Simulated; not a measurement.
TaP:

```xyz
2
Lattice="3.3203 0.0000 0.0000 -1.6602 2.8755 0.0000 0.0000 0.0000 3.3120" Properties=species:S:1:pos:R:3 pbc="T T T"
Ta    1.6602    0.9585    0.0000
P     0.0000    0.0000    1.6560
```

Measurements of this composition are mostly on another form, of space group No. 109.

* Program: an electronic-structure code
* Task: relaxation of cell and atoms
* Functional: BLYP
* Potentials or basis: built-in PAW
* Cutoff: 420 eV (not typed: the program's choice for these potentials)
* k mesh: 9 × 9 × 8
* Occupations: fermi-dirac, width 0.05 eV
* Spin: no spin polarisation

At the start: volume 15.81 Å³/atom.

Task: How do energy, volume and symmetry change on relaxing?

Result: It ends after 6 steps and the volume is 16.66 Å³/atom (+5.4 %); space group P-6m2 (No. 187, to 0.05 Å).

The path:
| step | energy change (eV) | largest force (eV/Å) | volume (Å³) |
| --- | --- | --- | --- |
| 1 | 0.0000 | 0.0000 | 31.62 |
| 2 | -0.0283 | 0.0000 | 34.48 |
| 3 | -0.0509 | 0.0000 | 33.43 |
| 4 | -0.0515 | 0.0000 | 33.31 |
| 5 | -0.0515 | 0.0000 | 33.32 |
| 6 | -0.0521 | 0.0000 | 33.32 |

Final structure:
```cif
data_structure
_symmetry_space_group_name_H-M 'P 1'
_symmetry_Int_Tables_number 1
_cell_length_a 3.3876
_cell_length_b 3.3876
_cell_length_c 3.3528
_cell_angle_alpha 90.000
_cell_angle_beta 90.000
_cell_angle_gamma 120.000
_cell_volume 33.32
loop_
_atom_site_label
_atom_site_type_symbol
_atom_site_fract_x
_atom_site_fract_y
_atom_site_fract_z
_atom_site_occupancy
Ta1 Ta 0.66667 0.33333 0.00000 1
P1 P 0.00000 0.00000 0.50000 1
```

Caveat: the plane-wave basis is chosen anew once the cell has moved, so the energies of steps on either side of that aren't comparable; the PAW data sets come from PBE, with cores solved anew for the run's functional, which leaves a small shift of forces and pressure.

The BLYP cell relaxation behind this (2 atoms in its input) took 17 s (wall time) on 2 threads of Intel Xeon at 2.5 GHz (Skylake/Cascade Lake), with a peak memory of 0.36 GiB. The command was `dft run input.yaml --threads 2 --pin off --max-ram 5632MiB --backend cpu --events-out ev --progress --plain --runs-dir out`. The host was shared with other jobs. The program was a development build.
